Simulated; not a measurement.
Cell and atoms are relaxed with the symmetry kept. Start:

```
Ba Bi
1.0
     5.16483    0.00000    0.00000
     0.00000    5.16483    0.00000
     0.00000    0.00000    5.16483
Ba Bi
1 3
Cartesian
  0.0000 0.0000 0.0000
  0.0000 2.5824 2.5824
  2.5824 0.0000 2.5824
  2.5824 2.5824 0.0000
```

Theory: DFT PBEsol, scalar-relativistic, plane waves, PAW.

Plane waves to 420 eV, a k mesh through Γ of 8×8×8 on the computed 4-atom cell and Gaussian smearing (0.10 eV); no spin polarisation.

What does it relax to?

The volume falls by 2.02 Å³/atom to 32.42 Å³/atom, and the energy falls by 16.2 meV/atom. Final structure:
```xyz
4
Lattice="5.0619 0.0000 0.0000 0.0000 5.0619 0.0000 0.0000 0.0000 5.0619" Properties=species:S:1:pos:R:3 pbc="T T T"
Ba    0.0000    0.0000    0.0000
Bi    0.0000    2.5309    2.5309
Bi    2.5309    0.0000    2.5309
Bi    2.5309    2.5309    0.0000
```

Spin–orbit coupling is left out, which can shift energies with elements as heavy as these.

Cost: 1 run of about 0.67 core-minutes, on Arm Neoverse V1 (shared hosts).